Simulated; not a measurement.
## Convergence of CuO with the k-point mesh

Level of theory: DFT PBEsol, scalar-relativistic, plane waves, PAW.

```xyz
4
Lattice="2.3447 -1.7134 0.0000 2.3447 1.7134 0.0000 -0.8606 0.0000 5.0594" Properties=species:S:1:pos:R:3 pbc="T T T"
Cu    1.1723    0.8457    0.0000
Cu    0.7421   -0.8457    2.5297
O     2.0724   -0.2841    1.2836
O     1.6421    0.2841    3.8133
```

```
plane-wave cutoff : 420 eV
occupation rule   : Gaussian smearing, 0.1 eV
spin treatment    : unpolarised
```

The atoms stay fixed while the k-point mesh is varied. ΔE is the energy extrapolated to zero smearing, less that of the reference run (22×22×12). The cell isn't necessarily relaxed at this level. The meshes are Γ-centred. Pressure is positive in compression.

Times are rough; the reference took 2.3 min on 1 thread of Intel(R) Xeon(R) Processor @ 2.70GHz, on a shared host, peak memory 1.6 GiB.

(1) Tried: 1×1×1, 2×2×2, 4×4×2, 6×6×4, 8×8×4, 10×10×6, 12×12×8, 14×14×8, 16×16×8, 16×16×10, 20×20×10, 22×22×12. From which k-point mesh on does the energy per atom stay within 100, 10 and 1 meV of the reference?

Answers

(1) 4×4×2 for 100 meV, 4×4×2 for 10 meV, 6×6×4 for 1 meV. The reference itself isn't shown to be converged. At 4×4×2, where the energy is within 10 meV, force components still miss by up to 0.015 eV/Å, where the largest force is 0.757 eV/Å.

| mesh | ΔE (meV/atom) | P (GPa) | largest change of a force component (eV/Å) | irreducible points | wall time (s) |
| --- | --- | --- | --- | --- | --- |
| 1×1×1 | 1046 | -2.52 | 0.888 | 1 | 1.2 |
| 2×2×2 | 170 | 1.10 | 0.210 | 6 | 1.5 |
| 4×4×2 | -8.30 | -2.86 | 0.015 | 14 | 3.1 |
| 6×6×4 | 0.86 | -2.67 | 0.019 | 47 | 5.5 |
| 8×8×4 | -0.32 | -2.70 | 0.011 | 78 | 7.2 |
| 10×10×6 | 0.25 | -2.70 | 0.002 | 172 | 24 |
| 12×12×8 | 0.18 | -2.71 | 0.001 | 320 | 36 |
| 14×14×8 | 0.09 | -2.70 | 0.001 | 429 | 39 |
| 16×16×8 | 0.10 | -2.71 | 0.001 | 554 | 72 |
| 16×16×10 | -0.03 | -2.70 | 0.000 | 690 | 62 |
| 20×20×10 | -0.04 | -2.71 | 0.000 | 1062 | 98 |
| 22×22×12 | 0.00 | -2.70 | 0.000 | 1531 | 140 |